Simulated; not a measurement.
CSO: distorted cells

Method: DFT PBEsol, scalar-relativistic, plane waves, PAW.

Cutoff 420 eV; k points 6×6×6 on the computed 3-atom cell (Γ-centred); Gaussian smearing, width 0.02 eV; no spin polarisation.

Reference cell:

```xyz
3
Lattice="2.6007 -3.6279 0.0000 2.6007 3.6279 0.0000 -0.9310 0.0000 4.1416" Properties=species:S:1:pos:R:3 pbc="T T T"
C     2.7876    0.0000    1.0286
S     0.6916    0.0000    4.1354
O     3.6703    0.0000    1.8075
```

Each variant moves atoms of this cell by the vectors given, if any (Å), and then applies a symmetric strain (tensor components, Cartesian axes). The reference cell isn't relaxed at this level. Energies are per atom at zero smearing, counted from the lowest variant. Pressure is positive in compression.

1. strain (xx yy zz yz xz xy, %) 5.03 3.33 1.18 0.24 0.34 -0.18; moves: C1 (0.109, -0.011, 0.024); S2 (-0.054, 0.054, 0.045); O3 (-0.055, -0.044, -0.069)
2. strain (xx yy zz yz xz xy, %) 1.15 2.53 1.53 0.00 -2.00 0.00; moves: C1 (0.008, 0.000, 0.006); S2 (-0.085, 0.000, -0.095); O3 (0.077, 0.000, 0.089)
3. no strain; moves: C1 (0.022, -0.017, -0.086)

```
result  ΔE (meV/atom) P (GPa) largest force (eV/Å) gap on mesh (eV)
     A            0.0    -1.28                  5.88              4.78
     B          201.2   -11.24                  7.65              3.99
     C          475.6     8.03                 23.81              4.07
```

Q: Which variant gave which result?

A: A is 3, B is 2, C is 1.

Each cell of CSO holds molecules, and where no dispersion correction was added their binding is poorly described. Some atoms are far too close here, so the PAW spheres overlap strongly and the numbers are rough.

Run times: 3 timed runs behind this (PBEsol single point; inputs of 3 atoms) needed 8.4 to 18 s of wall time each, on one thread (processor not recorded). Launch command: `dft run input.yaml --threads 1 --pin off --max-ram 1331MiB --backend cpu --events-out ev --progress --plain --runs-dir out`. The program was a development build.
